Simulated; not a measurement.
**LiZn: do energies and stresses tell the same story?**

The calculation used DFT PBEsol, scalar-relativistic, plane waves, PAW.

Plane waves to 420 eV, a k mesh through Γ of 12×12×12 on the computed 4-atom cell and Gaussian smearing (0.10 eV); no spin polarisation.

Relaxed cell: Fd-3m, a = 6.055 Å, b = 6.055 Å, c = 6.055 Å, α = 90.00°, β = 90.00°, γ = 90.00°, 4 atoms in the primitive cell. Whether it is the stable form of this composition wasn't checked.

Energies at zero smearing and pressures from the stress tensor, at volumes with shape and atoms relaxed:
```
V (Å³/atom) E − E(first) (meV/atom) P (GPa)
     12.209                     0.00     8.12
     12.625                   -17.69     5.57
     13.042                   -29.25     3.39
     13.458                   -35.62     1.55
     13.874                   -37.56    -0.01
     14.290                   -35.76    -1.33
     14.706                   -30.80    -2.45
     15.261                   -20.08    -3.69
```

**Question.** Check P = −dE/dV between neighbouring volumes, and get the bulk modulus from the pressures alone.

**Answer.** With 1 eV/Å³ = 160.2 GPa:
| middle V (Å³/atom) | −ΔE/ΔV (GPa) | mean P (GPa) |
| --- | --- | --- |
| 12.417 | 6.809 | 6.844 |
| 12.833 | 4.452 | 4.480 |
| 13.250 | 2.449 | 2.474 |
| 13.666 | 0.749 | 0.772 |
| 14.082 | -0.692 | -0.670 |
| 14.498 | -1.911 | -1.891 |
| 14.984 | -3.093 | -3.069 |

The two differ by 0.04 GPa at most. The mean of two end pressures misses the average over a step by about ΔV² P″/12, up to 0.03 GPa here; with that taken off 0.00 GPa remains. Around V = 13.874 Å³/atom, the two neighbours give B = −V ΔP/ΔV = 13.874 × 2.88 / 0.832 = 48.1 GPa, against B0 = 47.9 GPa from the Birch–Murnaghan fit of the energies.

Wall time of the runs with 4 atoms in the input, where recorded: PBEsol single point (5 runs), 4.3 to 51 s each; PBEsol cell relaxation, 33 s. They ran on one thread of Arm Neoverse V1. Launch command of the longest: `dft run input.yaml --threads 1 --pin off --max-ram 2560MiB --backend cpu --events-out ev --progress --plain --runs-dir out`. Each time covers all that its run computed. The hosts were shared with other jobs. The program was a development build.
